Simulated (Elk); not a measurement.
An Elk run on TaRu with settings drawn from a wide range, so not all are converged; totals and levels move with the basis, and no second program has checked them. All numbers below come from Elk 11.2.3 with local patches, DFT, revPBE, all-electron APW+lo, Dirac cores, scalar-relativistic bands. Elk's input is in atomic units.

Command: `OMP_NUM_THREADS=1 elk` The run took 37 s on 1 thread of Arm Neoverse N1, on a shared host, peak memory 0.11 GiB.

```
tasks
  0
  110
  115
  195

xctype
  21

rgkmax
  8.5

gmaxvr
  16

lmaxapw
  12

lmaxo
  8

lmaxi
  2

nrmtscf
  2

nempty
  6

epspot
  1e-07

epsengy
  1e-05

maxscl
  100

swidth
  0.004

stype
  3

lradstp
  4

mixtype
  3

hmaxvr
  4

nxlo
  1

tforce
  .false.

sppath
  './'

avec
  6.10181042086 0.00000000000 0.00000000000
  0.00000000000 6.10181042086 0.00000000000
  0.00000000000 0.00000000000 6.10181042086

atoms
  2
  'Ta.in'
  1
  0.500000000000 0.500000000000 0.500000000000   0.000 0.000 0.000
  'Ru.in'
  1
  0.000000000000 0.000000000000 0.000000000000   0.000 0.000 0.000

ngridk
  5 5 5
```

Muffin-tin radii in the species files: Ta 2.49, Ru 2.31 bohr.

The geometry is COD entry 1537690, unchecked; take it as a test cell. The listed cell was then made from it by scaling, straining or moving an atom.

Spin polarisation is left out, and whether a magnetic state lies lower isn't shown here.

Spin–orbit coupling is left out, though it moves levels of the heavy atoms by tenths of an eV or more.

INFO.OUT:

```
┌─────────────────────────┐
│ Elk code version 11.2.3 │
└─────────────────────────┘

All units are atomic (Hartree, Bohr, etc.)

┌─────────────────────────────────────────────────┐
│ Ground-state run starting from atomic densities │
└─────────────────────────────────────────────────┘

Lattice vectors :
   6.101810421       0.000000000       0.000000000
   0.000000000       6.101810421       0.000000000
   0.000000000       0.000000000       6.101810421

Reciprocal lattice vectors :
   1.029724766       0.000000000       0.000000000
   0.000000000       1.029724766       0.000000000
   0.000000000       0.000000000       1.029724766

Unit cell volume      :    227.1831573
Brillouin zone volume :    1.091851246

Muffin-tin inner radius fraction :   0.1000000000E-01

Nuclei treated as point charges

Species : 1 (Ta)
 parameters loaded from : Ta.in
 name : tantalum
 nuclear charge    :   -73.00000000
 electronic charge :    73.00000000
 atomic mass :    329847.8435
 muffin-tin radius :    2.490000000
 number of radial points in muffin-tin :   1397
 inner part over the whole radius :   0.9645243978E-02
 number on inner part of muffin-tin    :   1013
 approximate nuclear radius :   0.1005189763E-03
 number of mesh points to nuclear radius :    560
 atomic positions (lattice), magnetic fields (Cartesian) :
  1 :   0.00000000  0.00000000  0.00000000    0.00000000  0.00000000  0.00000000

Species : 2 (Ru)
 parameters loaded from : Ru.in
 name : ruthenium
 nuclear charge    :   -44.00000000
 electronic charge :    44.00000000
 atomic mass :    184239.3393
 muffin-tin radius :    2.310000000
 number of radial points in muffin-tin :   1197
 inner part over the whole radius :   0.9580239947E-02
 number on inner part of muffin-tin    :    861
 approximate nuclear radius :   0.8462081736E-04
 number of mesh points to nuclear radius :    459
 atomic positions (lattice), magnetic fields (Cartesian) :
  1 :   0.50000000  0.50000000  0.50000000    0.00000000  0.00000000  0.00000000

Total number of atoms per unit cell :    2
Total muffin-tin volume :    116.3002521
 ratio of muffin-tin to unit cell volume :   0.5119228620

Spin treatment :
 spin-unpolarised

Number of Bravais lattice symmetries :   48
Number of crystal symmetries         :   48
Crystal has inversion symmetry
Real symmetric eigensolver will be used

k-point grid :      5     5     5
k-point offset :    0.000000000       0.000000000       0.000000000
k-point set is reduced with full crystal symmetry group
Total number of k-points :       10

Muffin-tin radius times maximum |G+k| :    8.500000000
 using average radius
Maximum |G+k| for APW functions       :    3.541666667
Maximum (1/2)|G+k|²                   :    6.271701389
Maximum |G| for potential and density :    16.00000000
Constant for pseudocharge density :   10
 order of it for each species :   17  17
 order of it for pair densities of each species (exact exchange by exxq0 0: 19) :   15  13
Radial integration step length :    4

G-vector grid sizes :     32    32    32
Number of G-vectors :    15659

Maximum angular momentum used for
 APW functions            :   12
 outer part of muffin-tin :    8
 inner part of muffin-tin :    2

Total nuclear charge    :   -117.0000000
Total core charge       :    74.00000000
Total valence charge    :    43.00000000
Total excess charge     :    0.000000000
Total electronic charge :    117.0000000

Effective Wigner radius, rₛ :   0.7739279892

Number of empty states         :     12
Total number of valence states :     34
Total number of core states    :     74

Third-order local-orbitals added for an l without core states : T
Total number of local-orbitals :     68

Exchange-correlation functional :     21     0     0
 Revised PBE, Zhang-Yang, Phys. Rev. Lett. 80, 890 (1998)
 gradient requirement :    1
 generalised gradient approximation (GGA)

Smearing type :    3
 Fermi-Dirac
Smearing width :   0.4000000000E-02
Effective electronic temperature (K) :    1263.100099

Mixing type :    3
 Broyden mixing, J. Phys. A: Math. Gen. 17, L317 (1984)

Kohn-Sham potential initialised from atomic data

┌──────────────────────────────┐
│ Self-consistent loop started │
└──────────────────────────────┘

┌─────────────────┐
│ Loop number : 1 │
└─────────────────┘

Energies :
 Fermi                       :     0.33308205071032
 sum of occupied eigenvalues :     -12264.992403184
 electron kinetic            :      22247.197933166
 core electron kinetic       :      21539.087857613
 Coulomb                     :     -41955.362720535
 Coulomb potential           :     -33927.761932655
 nuclear-nuclear             :     -2111.2261020000
 electron-nuclear            :     -45808.434217601
 Hartree                     :      5964.2975990661
 Madelung                    :     -24991.481754207
 xc potential                :     -584.42840369466
 exchange                    :     -444.51131438965
 correlation                 :     -6.7626215447763
 electron entropic           :    -0.35979034006324E-02
 total energy                :     -20159.442321207

Density of states at Fermi energy :    69.57822890
 (states/Hartree/unit cell)

Estimated indirect band gap :   0.1871081443E-02
 from k-point 3 to k-point 2
Estimated direct band gap   :   0.3464556447E-01
 at k-point 3

Charges :
 core                        :    74.00000000
 valence                     :    43.00000000
 interstitial                :    4.832202676
 muffin-tins (core leakage)
  species : 1 (Ta)
   atom 1                    :    70.79174032     (  0.1700519654E-05)
  species : 2 (Ru)
   atom 1                    :    41.37605700     (  0.9711567017E-07)
 total in muffin-tins        :    112.1677973
 total calculated charge     :    117.0001967
 total charge                :    117.0000000
 error                       :   0.1966534975E-03

┌─────────────────┐
│ Loop number : 2 │
└─────────────────┘

Energies :
 Fermi                       :     0.33399324781186
 sum of occupied eigenvalues :     -12265.024929816
 electron kinetic            :      22247.494903892
 core electron kinetic       :      21539.075811152
 Coulomb                     :     -41955.698410666
 Coulomb potential           :     -33927.733839042
 nuclear-nuclear             :     -2111.2261020000
 electron-nuclear            :     -45809.151771817
 Hartree                     :      5964.6794631513
 Madelung                    :     -24991.831491145
 xc potential                :     -584.78599466631
 exchange                    :     -444.53575636686
 correlation                 :     -6.7625122159738
 electron entropic           :    -0.36922501941681E-02
 total energy                :     -20159.505467606

Density of states at Fermi energy :    71.45178372
 (states/Hartree/unit cell)

Estimated indirect band gap :   0.1244862015E-02
 from k-point 3 to k-point 2
Estimated direct band gap   :   0.3315889901E-01
 at k-point 3

Charges :
 core                        :    74.00000000
 valence                     :    43.00000000
 interstitial                :    4.814753517
 muffin-tins (core leakage)
  species : 1 (Ta)
   atom 1                    :    70.76665079     (  0.1698565335E-05)
  species : 2 (Ru)
   atom 1                    :    41.41859570     (  0.9590258188E-07)
 total in muffin-tins        :    112.1852465
 total calculated charge     :    117.0001958
 total charge                :    117.0000000
 error                       :   0.1957585920E-03

RMS change in Kohn-Sham potential (target) :   0.2360910543     (  0.1000000000E-06)
Absolute change in total energy (target)   :   0.6314639934E-01 (  0.1000000000E-04)

[... loops left out ...]

┌──────────────────┐
│ Loop number : 19 │
└──────────────────┘

Energies :
 Fermi                       :     0.48558479892413
 sum of occupied eigenvalues :     -12252.885170295
 electron kinetic            :      22257.533463241
 core electron kinetic       :      21538.788658383
 Coulomb                     :     -41964.101742226
 Coulomb potential           :     -33920.349375022
 nuclear-nuclear             :     -2111.2261020000
 electron-nuclear            :     -45833.745710368
 Hartree                     :      5980.8700701420
 Madelung                    :     -25003.927054716
 xc potential                :     -590.06925851475
 exchange                    :     -445.18527331013
 correlation                 :     -6.7600296362810
 electron entropic           :    -0.39856734496774E-02
 total energy                :     -20158.517567605

Density of states at Fermi energy :    76.46196934
 (states/Hartree/unit cell)

Estimated indirect band gap :   0.2348385642E-02
 from k-point 5 to k-point 2
Estimated direct band gap   :   0.4772405538E-01
 at k-point 6

Charges :
 core                        :    74.00000000
 valence                     :    43.00000000
 interstitial                :    4.307906357
 muffin-tins (core leakage)
  species : 1 (Ta)
   atom 1                    :    70.64113225     (  0.1583537035E-05)
  species : 2 (Ru)
   atom 1                    :    42.05096139     (  0.7163357552E-07)
 total in muffin-tins        :    112.6920936
 total calculated charge     :    117.0001918
 total charge                :    117.0000000
 error                       :   0.1918405737E-03

RMS change in Kohn-Sham potential (target) :   0.1254807195E-07 (  0.1000000000E-06)
Absolute change in total energy (target)   :   0.5118847184E-05 (  0.1000000000E-04)

Convergence targets achieved

┌──────────────────┐
│ Loop number : 20 │
└──────────────────┘

Energies :
 Fermi                       :     0.48558478164264
 sum of occupied eigenvalues :     -12252.885171839
 electron kinetic            :      22257.533461575
 core electron kinetic       :      21538.788657432
 Coulomb                     :     -41964.101741885
 Coulomb potential           :     -33920.349374875
 nuclear-nuclear             :     -2111.2261020000
 electron-nuclear            :     -45833.745709929
 Hartree                     :      5980.8700700446
 Madelung                    :     -25003.927054447
 xc potential                :     -590.06925853976
 exchange                    :     -445.18527331428
 correlation                 :     -6.7600296372646
 electron entropic           :    -0.39856734233751E-02
 total energy                :     -20158.517568934

Density of states at Fermi energy :    76.46196859
 (states/Hartree/unit cell)

Estimated indirect band gap :   0.2348386275E-02
 from k-point 5 to k-point 2
Estimated direct band gap   :   0.4772405614E-01
 at k-point 6

Charges :
 core                        :    74.00000000
 valence                     :    43.00000000
 interstitial                :    4.307906376
 muffin-tins (core leakage)
  species : 1 (Ta)
   atom 1                    :    70.64113222     (  0.1583533219E-05)
  species : 2 (Ru)
   atom 1                    :    42.05096141     (  0.7163274773E-07)
 total in muffin-tins        :    112.6920936
 total calculated charge     :    117.0001918
 total charge                :    117.0000000
 error                       :   0.1918405588E-03

┌──────────────────────────────┐
│ Self-consistent loop stopped │
└──────────────────────────────┘

Wrote STATE.OUT
```

Elk prints its gap estimates for metals too, where they mean nothing.
